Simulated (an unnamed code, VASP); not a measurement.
This is a calculation of MnO for VASP 6.6.1.

The input INCAR:

```
PREC = Accurate
ENCUT = 520
EDIFF = 1E-6
ISMEAR = -1
SIGMA = 0.05
LREAL = False
LASPH = True
NELM = 120
ALGO = Fast
ISIF = 2
LWAVE = False
LCHARG = False
ISPIN = 2
MAGMOM = 4 0
LORBIT = 11
LMAXMIX = 4
GGA = PE
IBRION = 2
NSW = 60
EDIFFG = -0.005
```

The input KPOINTS:

```
regular mesh
0
Gamma
  7 7 7
```

The input POSCAR:

```
MnO
1.0
    0.0000000000      2.2220003300      2.2220003300
    2.1331203168      0.0000000000      2.2220003300
    2.1331203168      2.2220003300      0.0000000000
Mn O
1 1
Direct
    0.0000000000      0.0000000000      0.0000000000
    0.5000000000      0.5000000000      0.5000000000
```

Potentials or basis: VASP PAW PBE potentials, release 64 (Mn_pv, O).

The run is started by

```console
$ cat potpaw_PBE.64/Mn_pv/POTCAR potpaw_PBE.64/O/POTCAR > POTCAR
$ mpirun -np 1 vasp_std > vasp.out
```

Problem. Translate it to the unnamed code. Potentials there: unnamed-code PAW.

Solution. As run (the cutoff follows the program's own potentials):

File input.yaml:

```yaml
crystal:
  lattice:
    - [0.0, 2.22200033, 2.22200033]
    - [2.1331203168, 0.0, 2.22200033]
    - [2.1331203168, 2.22200033, 0.0]
  atoms:
    - { symbol: Mn, position: [0.0, 0.0, 0.0], spin: 4.0 }
    - { symbol: O, position: [0.5, 0.5, 0.5] }
hamiltonian:
  xc: pbe
  pseudopotentials: { kind: paw }
magnetization:
  spin_polarized: true
kpoints:
  mp_grid: { grid: [7, 7, 7] }
scf:
  occupations: { method: fermi_dirac, width: 0.05 }
output:
  forces: true
  stress: true
  eigenvalues: true
relax:
  f_tol: 0.01
  max_steps: 40
```

Potentials or basis: unnamed-code PAW.

The run is started by

```console
$ dft run input.yaml --threads 2 --pin off --max-ram 5632MiB --backend cpu --events-out ev --progress --plain --runs-dir out
```

Both were run:

|  | VASP | unnamed code | unnamed code less VASP |
| --- | --- | --- | --- |
| gap on the k mesh at the Fermi level, each at its own relaxed structure (eV) | none | none | - |
| net moment per atom (μB) | 2.32 | 2.32 | 0.000 |
| size of the moment on the site where the two differ most (μB) | 4.24 | 3.89 | -0.352 |

Site moments also hang on the region over which each program counts them. A gap of «none» marks a metal or a gap that the smearing closes. The two sets of potentials don't hold the same shells in valence.

Caveats: the relaxation stopped at its first step, so nothing moved; a cell with one magnetic atom can't hold antiferromagnetic order, which such compounds often take; semilocal functionals often make such compounds metallic where correlation or magnetic order opens a gap, which also shifts bond lengths.

How long it took:

|  | VASP | unnamed code |
| --- | --- | --- |
| wall time | not given | 1.9 s |
| run on | 1 core | 2 threads |
| processor | AMD EPYC 7R13 (Zen 3) | Arm Neoverse V1 |
| launch command | `mpirun -np 1 vasp_std > vasp.out` | `dft run input.yaml --threads 2 --pin off --max-ram 5632MiB --backend cpu --events-out ev --progress --plain --runs-dir out` |

Each run was timed once on a host shared with other jobs, which can slow it. The unnamed code's time covers its whole relaxation. The unnamed code was a development build.
